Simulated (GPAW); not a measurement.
# Ti (Fm-3m) in GPAW: equation of state with r2SCAN

Aim: the equation of state of Ti with r2SCAN.

Everything below comes from runs of GPAW 26.7.0. Logs are shortened: lines on timing, memory, paths and dates and some standing lists are left out, and cuts for length are marked. The log counts tension as positive stress, the text compression.

## (1) The structure

Symmetry: Fm-3m, No. 225, cubic system. The conventional cell has a = 4.060 Å, b = 4.060 Å, c = 4.060 Å, α = 90.00°, β = 90.00°, γ = 90.00°. Around Ti (site symmetry m-3m) lie 12 Ti at 2.87 Å.

This isn't the form of Ti at room conditions, which is hcp.

## (2) Equation of state, r2SCAN

The input, run.py:

```python
from ase import Atoms
from ase.eos import EquationOfState
from ase.io import Trajectory
from ase.units import GPa
from gpaw import GPAW, PW

atoms = Atoms(['Ti'],
              cell=[[0.0, 2.03, 2.03],
                    [2.03, 0.0, 2.03],
                    [2.03, 2.03, 0.0]],
              scaled_positions=[[0.0, 0.0, 0.0]],
              pbc=True)

traj = Trajectory('eos.traj', 'w')
volumes, energies = [], []
for x in [0.94, 0.96, 0.98, 1.0, 1.02, 1.04, 1.06]:
    a = atoms.copy()
    a.set_cell(atoms.cell * x**(1 / 3), scale_atoms=True)
    calc = GPAW(mode=PW(600),
                xc='MGGA_X_R2SCAN+MGGA_C_R2SCAN',
                kpts={'size': (11, 11, 11), 'gamma': True},
                occupations={'name': 'fermi-dirac', 'width': 0.05},
                nbands=14,
                convergence={'density': 1e-05, 'energy': 1e-05},
                maxiter=150,
                txt=f'eos-{x:.2f}.txt')
    a.calc = calc
    energies.append(a.get_potential_energy(force_consistent=True))
    volumes.append(a.get_volume())
    p = -a.get_stress()[:3].mean() / GPa
    calc.write(f'eos-{x:.2f}.gpw')
    traj.write(a)
    print(f'{x:.2f} {volumes[-1]:10.4f} A^3 {energies[-1]:14.6f} eV {p:9.3f} GPa', flush=True)

v0, e0, B = EquationOfState(volumes, energies, eos='birchmurnaghan').fit()
print(f'V0 = {v0:.4f} A^3, E0 = {e0:.6f} eV, B0 = {B / GPa:.2f} GPa')
```

Potentials or basis: GPAW PAW data sets (gpaw-data 1.2.1), pw.

Started as:

```bash
$ OMP_NUM_THREADS=1 python run.py
```

What it wrote:

```text
__  _  _
 | _ |_)|_||  |
 |__||  | ||/\| - 26.7.0

Input parameters:
  mode=PW(ecut=600.0),
  convergence={'density': 1e-05, 'energy': 1e-05},
  kpts=MonkhorstPack(size=(11, 11, 11), gamma=True),
  maxiter=150,
  nbands=14,
  occupations=Occupations(name='fermi-dirac', width=0.05),
  xc=XC(name='MGGA_X_R2SCAN+MGGA_C_R2SCAN')

Diagonalizing LCAO Hamiltonian
Converting LCAO to pw mode

       Ti

Atoms  # Å, Bohr magnetons
|   | symbol |        x |        y |        z |    initial magnetic moments |
|---|--------|----------|----------|----------|-----------------------------|
| 0 |     Ti | 0.000000 | 0.000000 | 0.000000 | ( 0.0000,  0.0000,  0.0000) |

Unit cell  # Å
| periodic |        x |        y |        z |  lengths |    angles |
|----------|----------|----------|----------|----------|-----------|
|      yes | 0.000000 | 1.988560 | 1.988560 | 2.812248 | 60.000000 |
|      yes | 1.988560 | 0.000000 | 1.988560 | 2.812248 | 60.000000 |
|      yes | 1.988560 | 1.988560 | 0.000000 | 2.812248 | 60.000000 |

Number of symmetries: 48
Symmetry operations  # r_c * U_cc + t_c -> r_c
|    | kind |            matrix            |
|----|------|------------------------------|
|  0 |  σ   |  1, 0, 0,  1, 0,-1,  1,-1, 0 |
|  1 |  C2  |  1, 0, 0,  1,-1, 0,  1, 0,-1 |
|  2 |  E   |  1, 0, 0,  0, 1, 0,  0, 0, 1 |
|  3 |  σ   |  1, 0, 0,  0, 0, 1,  0, 1, 0 |
|  4 |  C4  |  1, 0,-1,  1, 0, 0,  1,-1, 0 |
|  5 |  S6  |  1, 0,-1,  1,-1, 0,  1, 0, 0 |
|  6 |  σ   |  1, 0,-1,  0, 1,-1,  0, 0,-1 |
|  7 |  C3  |  1, 0,-1,  0, 0,-1,  0, 1,-1 |
|  8 |  S6  |  1,-1, 0,  1, 0, 0,  1, 0,-1 |
|  9 |  C4  |  1,-1, 0,  1, 0,-1,  1, 0, 0 |
| 10 |  C3  |  1,-1, 0,  0,-1, 1,  0,-1, 0 |
| 11 |  σ   |  1,-1, 0,  0,-1, 0,  0,-1, 1 |
| 12 |  σ   |  0, 1, 0,  1, 0, 0,  0, 0, 1 |
| 13 |  C4  |  0, 1, 0,  0, 1,-1, -1, 1, 0 |
| 14 |  C3  |  0, 1, 0,  0, 0, 1,  1, 0, 0 |
| 15 |  S6  |  0, 1, 0, -1, 1, 0,  0, 1,-1 |
| 16 |  C2  |  0, 1,-1,  1, 0,-1,  0, 0,-1 |
| 17 |  σ   |  0, 1,-1,  0, 1, 0, -1, 1, 0 |
| 18 |  S4  |  0, 1,-1,  0, 0,-1,  1, 0,-1 |
| 19 |  C4  |  0, 1,-1, -1, 1, 0,  0, 1, 0 |
| 20 |  C3  |  0, 0, 1,  1, 0, 0,  0, 1, 0 |
| 21 |  σ   |  0, 0, 1,  0, 1, 0,  1, 0, 0 |
| 22 |  S6  |  0, 0, 1,  0,-1, 1, -1, 0, 1 |
| 23 |  C4  |  0, 0, 1, -1, 0, 1,  0,-1, 1 |
| 24 |  S4  |  0, 0,-1,  1, 0,-1,  0, 1,-1 |
| 25 |  C3  |  0, 0,-1,  0, 1,-1,  1, 0,-1 |
| 26 |  C2  |  0, 0,-1,  0,-1, 0, -1, 0, 0 |
| 27 |  S6  |  0, 0,-1, -1, 0, 0,  0,-1, 0 |
| 28 |  S4  |  0,-1, 1,  1,-1, 0,  0,-1, 0 |
| 29 |  C4  |  0,-1, 1,  0, 0, 1, -1, 0, 1 |
| 30 |  C2  |  0,-1, 1,  0,-1, 0,  1,-1, 0 |
| 31 |  σ   |  0,-1, 1, -1, 0, 1,  0, 0, 1 |
| 32 |  C3  |  0,-1, 0,  1,-1, 0,  0,-1, 1 |
| 33 |  S6  |  0,-1, 0,  0, 0,-1, -1, 0, 0 |
| 34 |  S4  |  0,-1, 0,  0,-1, 1,  1,-1, 0 |
| 35 |  C2  |  0,-1, 0, -1, 0, 0,  0, 0,-1 |
| 36 |  C2  | -1, 1, 0,  0, 1, 0,  0, 1,-1 |
| 37 |  S6  | -1, 1, 0,  0, 1,-1,  0, 1, 0 |
| 38 |  S4  | -1, 1, 0, -1, 0, 1, -1, 0, 0 |
| 39 |  C3  | -1, 1, 0, -1, 0, 0, -1, 0, 1 |
| 40 |  S6  | -1, 0, 1,  0, 0, 1,  0,-1, 1 |
| 41 |  C2  | -1, 0, 1,  0,-1, 1,  0, 0, 1 |
| 42 |  C3  | -1, 0, 1, -1, 1, 0, -1, 0, 0 |
| 43 |  S4  | -1, 0, 1, -1, 0, 0, -1, 1, 0 |
| 44 |  C2  | -1, 0, 0,  0, 0,-1,  0,-1, 0 |
| 45 |  i   | -1, 0, 0,  0,-1, 0,  0, 0,-1 |
| 46 |  σ   | -1, 0, 0, -1, 1, 0, -1, 0, 1 |
| 47 |  C2  | -1, 0, 0, -1, 0, 1, -1, 1, 0 |

BZ-sampling:
  Number of BZ points: 1331
  Number of IBZ points: 56

  Monkhorst-Pack size: [11, 11, 11]
  Monkhorst-Pack shift: [0, 0, 0]

K-points  # in reciprocal-cell coordinates
|     |                                coordinates |     weight |
|-----|--------------------------------------------|------------|
|   0 | (  0.00000000,   0.00000000,   0.00000000) | 0.00075131 |
|   1 | (  0.09090909,   0.09090909,   0.00000000) | 0.00450789 |
|   2 | (  0.09090909,   0.09090909,   0.09090909) | 0.00601052 |
|   3 | (  0.18181818,   0.09090909,   0.09090909) | 0.00901578 |
|   4 | (  0.18181818,   0.18181818,   0.00000000) | 0.00450789 |
|   5 | (  0.18181818,   0.18181818,   0.09090909) | 0.01803156 |
|   6 | (  0.18181818,   0.18181818,   0.18181818) | 0.00601052 |
|   7 | (  0.27272727,   0.18181818,   0.09090909) | 0.01803156 |
|   8 | (  0.27272727,   0.18181818,   0.18181818) | 0.01803156 |
|   9 | (  0.27272727,   0.27272727,   0.00000000) | 0.00450789 |
| ... |                                            |            |
|  55 | (  0.45454545,   0.45454545,   0.45454545) | 0.00601052 |

Plane wave coefficients: 534
Cutoff: 600.0 eV

Spin-components: 1 (collinear spins)
Bands:           14
Projectors:      6
Spin-degeneracy: 2
Datatype:        complex128

Parallelization:
  kpt:    1
  domain: 1
  band:   1

Density:
  Valence electrons: 12.0
  Components: 1
  Grid points: [16 16 16]
  Charge: 0.0  # |e|

Potential:
  Grid points: [16 16 16]

species:
  Ti:
    name:    Titanium
    Z:       22.0
    valence: 12
    core:    10
    charge:  0.0  # [|e|]
    compensation charges:
      type: gauss
      rc: 0.38  # [Å]
      lmax: 2
    cutoffs:
      filter: 2.23  # [Å]
      core: 1.02  # [Å]
    projectors
    | kind |    occ | energy [eV] | rcut [Å] |
    |------|--------|-------------|----------|
    |   3s |  2.000 |     -62.623 |    1.270 |
    |   4s |  2.000 |      -4.466 |    1.270 |
    |   3p |  6.000 |     -38.862 |    1.058 |
    |   4p |  0.000 |      -1.466 |    1.058 |
    |   3d |  2.000 |      -4.258 |    1.058 |
    |    d |        |      22.953 |    1.058 |

    Using partial waves for Ti as LCAO basis

Reference energy: -23224.014282  # eV

eigensolver:
  PPCG
  Converge bands: occupied
  niter=2

density mixing:
  MSR1-Mixer
  Pratt-step length: 0.05
  Maximum mixing coefficient: 0.75
  Old densities: 10
  SVD Regularization: 0.005
  Good broyden scale: 1.0
  Trust region scale: 1.0
  Backstep threshold: 4.0
  History deletion threshold: 6.0
  Fourier metric: weight=20.0, sigma=0.015

occupation numbers:
  Fermi-Dirac:
    width: 0.0500  # eV

poisson solver:
  ecut: 4800.0  # eV

xc functional:
  name: MGGA_X_R2SCAN+MGGA_C_R2SCAN with 2 nearest neighbor stencil

convergence criteria:
[... 6 lines left out ...]
|iter     | |      energy | eigst |  dens |
|---------|-|-------------|-------|-------|
|iter:   1| |  -15.257088 | +0.09 |       |
|iter:   2| |  -11.399703 | -1.86 | -1.24 |
|iter:   3| |  -11.234330 | -1.72 | -1.27 |
|iter:   4| |  -11.243270 | -3.24 | -2.00 |
|iter:   5| |  -11.246185 | -3.67 | -2.23 |
|iter:   6| |  -11.246218 | -5.50 | -3.21 |
|iter:   7| |  -11.246235c| -5.87 | -3.60 |
|iter:   8| |  -11.246235c| -7.90c| -4.52 |
|iter:   9| |  -11.246235c| -8.16c| -5.15c|

Converged in 9 steps
Energy contributions relative to reference atoms: (reference = -23224.014282)

Energy contributions:
  Kinetic:           8.665809
  Coulomb:          -7.310502
  Zero:             -0.155426
  External:          0.000000
  Xc:              -12.440962
  Entropy:          -0.010309
  Spinorbit:         0.000000
  ----------------------------
  Free energy:     -11.251389
  Extrapolated:    -11.246235

dipole moment: (-12.663544, -12.663544, -12.663544)  # |e|*Ang

Fermi level: 9.548
Eigenvalues  # (at kpt = [0.000, 0.000, 0.000])
| band index |      eig [eV] | occ [0-2] |
|------------|---------------|-----------|
|          0 |       -49.310 |     2.000 |
|          1 |       -23.985 |     2.000 |
|          2 |       -23.985 |     2.000 |
|          3 |       -23.985 |     2.000 |
|          4 |         2.874 |     2.000 |
|          5 |        10.628 |     0.000 |
|          6 |        10.628 |     0.000 |
|          7 |        10.628 |     0.000 |
|          8 |        12.673 |     0.000 |
|          9 |        12.673 |     0.000 |
|         10 |        25.936 |     0.000 |
|         11 |        31.389 |     0.000 |
|         12 |        31.389 |     0.000 |
|         13 |        31.389 |     0.000 |

No gap
No difference between direct/indirect transitions

Stress tensor  # eV/Ang^3
|         x |         y |         z |
|-----------|-----------|-----------|
| -0.077419 | -0.000000 |  0.000000 |
| -0.000000 | -0.077419 |  0.000000 |
|  0.000000 |  0.000000 | -0.077419 |

# Writing to eos-0.94.gpw (mode='')
```

eos-0.98.txt:

```text
SCF iterations
|iter     | |      energy | eigst |  dens |
|---------|-|-------------|-------|-------|
|iter:   1| |  -15.310427 | +0.03 |       |
|iter:   2| |  -11.458936 | -1.87 | -1.22 |
|iter:   3| |  -11.277728 | -1.68 | -1.25 |
|iter:   4| |  -11.286291 | -3.18 | -2.03 |
|iter:   5| |  -11.288931 | -3.63 | -2.27 |
[... 36 lines left out ...]
|         10 |        25.215 |     0.000 |
|         11 |        30.441 |     0.000 |
|         12 |        30.441 |     0.000 |
|         13 |        30.441 |     0.000 |

No gap
No difference between direct/indirect transitions

Stress tensor  # eV/Ang^3
|         x |         y |         z |
|-----------|-----------|-----------|
| -0.041071 |  0.000000 |  0.000000 |
|  0.000000 | -0.041071 | -0.000000 |
|  0.000000 | -0.000000 | -0.041071 |

# Writing to eos-0.98.gpw (mode='')
```

It took 3.1 min on 1 thread of Arm Neoverse V2, shared host; peak memory 0.63 GiB.

What came out:

| Property | Result |
| --- | --- |
| Equilibrium volume | 17.42 Å³/atom (rough: see the caveat) |
| Bulk modulus | 112 GPa (rough) |

Energy against volume, from the lowest point:
| volume (Å³/atom) | energy (meV/atom) |
| --- | --- |
| 15.727 | 66.30 |
| 16.062 | 41.72 |
| 16.396 | 22.76 |
| 16.731 | 9.98 |
| 17.065 | 2.58 |
| 17.400 | 0.00 |
| 17.735 | 1.79 |

Caveat: the PAW data sets were made with another functional, which shifts forces and pressure a little.
